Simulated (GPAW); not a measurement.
Runs of GPAW 26.7.0 on Ru. Symmetry: P6_3/mmc, No. 194, hexagonal system. The conventional cell has a = 2.706 Å, b = 2.706 Å, c = 4.282 Å, α = 90.00°, β = 90.00°, γ = 120.00°. Ru (site symmetry -6m2) is surrounded by 12 Ru at 2.65 to 2.71 Å. 

| task | level | potentials or basis | spin | cell | optimizer | fmax | max steps | band path | band points | gap on the mesh (eV) | pressure (GPa) | relaxed volume (Å³/atom) |
| --- | --- | --- | --- | --- | --- | --- | --- | --- | --- | --- | --- | --- |
| relaxation of cell and atoms | RPBE+D3(BJ) | the program's PAW data sets (release 1.2.1) made for this functional, pw | off | relaxed | FIRE | 0.02 eV/Å | 60 | - | - | none | -0.1 | (a) |
| relaxation of cell and atoms | r2SCAN+D3(BJ) | GPAW PAW data sets (gpaw-data 1.2.1), pw | off | relaxed | FIRE | 0.05 eV/Å | 40 | - | - | none | 0.4 | 13.38 |
| band structure | AM05 | PAW data sets generated in the run's folder for this functional, pw | SOC, no magnetisation | as given | - | - | - | GMKGALHA,LM,KH | 60 | - | -9.4 | - |
| band structure | LDA | PAW data sets generated in the run's folder for this functional, pw | off | as given | - | - | - | GMKGALHA,LM,KH | 80 | - | -14.3 | - |
| relaxation of cell and atoms | BLYP+D3 | PAW data sets generated in the run's folder for this functional, pw | off | relaxed to 2 GPa | BFGS | 0.02 eV/Å | 100 | - | - | none | 2.1 | - |

Alike in all rows: k mesh 8 × 8 × 5; cutoff (eV) 600; smearing fermi-dirac 0.05 eV.

**Question.** Fill in the values left out.

**Answer.** (a) 12.34.

Caveats: the real-space grid changes only in steps as the cell moves (some runs); pairwise dispersion overbinds metals, which lowers pressure and volume (some runs); the PAW data sets were made with another functional, which shifts forces and pressure a little (some runs); spin-orbit coupling was added after a scalar SCF, so levels and gaps hold it while energy, forces, pressure and moments don't (some runs); this program's spin-orbit splittings come out too wide for heavy elements (some runs).

A k mesh can miss the band edges, and rows without SOC leave out spin-orbit coupling on Ru.

A gap of «none» marks a metal or a gap under the smearing width.

Wall time of the runs with 2 atoms in the input: AM05 band structure, 25 s; LDA band structure, 27 s; BLYP+D3 cell relaxation, 28 s; RPBE+D3(BJ) cell relaxation, 84 s; r2SCAN+D3(BJ) cell relaxation, 1.9 min. They ran on one thread of AMD EPYC 7B13 (Zen 3). This isn't a like-for-like benchmark. The hosts were shared, so the times are rough.
